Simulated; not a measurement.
CoNiGe: do energies and stresses tell the same story?

Method: DFT PBE, scalar-relativistic, plane waves, PAW.

Plane waves to 420 eV, a k mesh through Γ of 12×12×8 on the computed 6-atom cell and Gaussian smearing (0.10 eV); no spin polarisation.

Relaxed cell: P6_3/mmc, a = 4.017 Å, b = 4.017 Å, c = 5.046 Å, α = 90.00°, β = 90.00°, γ = 120.00°, 6 atoms in the primitive cell. Whether it is the stable form of this composition wasn't checked.

Energies at zero smearing and pressures from the stress tensor, at volumes with shape and atoms relaxed:
| V (Å³/atom) | E − E(first) (meV/atom) | P (GPa) |
| --- | --- | --- |
| 10.345 | 0.00 | 32.49 |
| 10.697 | -59.70 | 22.13 |
| 11.050 | -98.47 | 13.43 |
| 11.402 | -119.69 | 6.13 |
| 11.755 | -126.17 | 0.00 |
| 12.108 | -120.29 | -5.13 |
| 12.460 | -104.05 | -9.43 |
| 12.931 | -69.20 | -14.06 |

Problem. Check P = −dE/dV between neighbouring volumes, and get the bulk modulus from the pressures alone.

Solution. With 1 eV/Å³ = 160.2 GPa:
```tsv
middle V (Å³/atom)	−ΔE/ΔV (GPa)	mean P (GPa)
10.521	27.123	27.307
10.874	17.616	17.778
11.226	9.641	9.782
11.579	2.943	3.068
11.931	-2.673	-2.562
12.284	-7.378	-7.277
12.696	-11.876	-11.743
```

The two differ by 0.18 GPa at most. The mean of two end pressures misses the average over a step by about ΔV² P″/12, up to 0.15 GPa here; with that taken off 0.04 GPa remains. The stress is the derivative of the free energy, not of the energy at zero smearing, and with free energies 0.01 GPa remains. Around V = 11.755 Å³/atom, the two neighbours give B = −V ΔP/ΔV = 11.755 × 11.26 / 0.705 = 187.7 GPa, against B0 = 186.6 GPa from the Birch–Murnaghan fit of the energies.

A ferromagnetic start lost its moments in a first run, so spin was left out; other magnetic orders weren't tried.

Wall time of the runs with 6 atoms in the input, where recorded: PBE fixed-volume relaxation (7 runs), 83 to 94 s each; PBE single point, 2.3 min; PBE cell relaxation, 4.9 min. They ran on one thread (processor not recorded). The times give a sense of scale, and aren't a controlled comparison. The program was a development build.
